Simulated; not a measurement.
# SrGaSnH: a single-point run

Wanted: a converged single-point run for SrGaSnH, and a check of what comes out. The structure is shown as the input types it.

Method: density functional or hybrid calculation with the settings of its input, plane waves (as first typed).

**1. The system as given**

It takes space group P3m1 (No. 156, trigonal). The conventional cell has a = 4.449 Å, b = 4.449 Å, c = 5.150 Å, α = 90.00°, β = 90.00°, γ = 120.00°. Sr (site symmetry 3m) has 3 H at 2.59 Å in its first shell of neighbours. Ga (site symmetry 3m) has 1 H at 1.71 Å in its first shell of neighbours. Sn (site symmetry 3m) has 3 Ga at 2.67 Å in its first shell of neighbours. H (site symmetry 3m) is surrounded by 1 Ga at 1.71 Å.

Structure file:

```
Sr Ga Sn H
1.0
     4.44928    0.00000    0.00000
    -2.22464    3.85319    0.00000
     0.00000    0.00000    5.14963
Sr Ga Sn H
1 1 1 1
Direct
  0.00000 0.00000 0.00210
  0.66667 0.33333 0.59967
  0.33333 0.66667 0.45513
  0.66667 0.33333 0.93241
```

**2. The run**

input.yaml reads:

```yaml
crystal:
  lattice:
    - [4.4492801601, 0.0, 0.0]
    - [-2.2246400801, 3.8531896472, 0.0]
    - [0.0, 0.0, 5.1496251625]
  atoms:
    - { symbol: Sr, position: [0.0, 0.0, 1.002100235] }
    - { symbol: Ga, position: [0.6666666667, 0.3333333333, 0.5996657629] }
    - { symbol: Sn, position: [0.3333333333, 0.6666666667, 0.4551265874] }
    - { symbol: H, position: [0.6666666667, 0.3333333333, 0.9324094147] }
kpoints:
  mp_grid: { grid: [6, 6, 4] }
hamiltonian:
  xc: r2scan
scf:
  occupations: { method: cold, width: 1.5 }
  n_extra_bands: 5
output:
  forces: true
  stress: true
  eigenvalues: true
```

On the command line:

```bash
$ dft run input.yaml --threads 4 --pin off --max-ram 4608MiB --backend cpu --events-out ev --progress --plain --runs-dir out
```

What happens when this is run?

This run ends as converged. That alone doesn't make the input a sound one.

In the input, scf.occupations.method is cold; scf.occupations.width is 1.5. A smearing this wide moves electrons out of filled levels into empty ones.

The test: delete scf.occupations.width (the default then holds) and set scf.occupations.method to fixed.

Of two timed runs behind this (inputs of 4 atoms), the shorter needed 7.1 s of wall time and the longer 8.3 s, on 4 threads of Arm Neoverse N1. Of these: r2SCAN single point, 8.3 s. The hosts were shared, and the program was a development build.
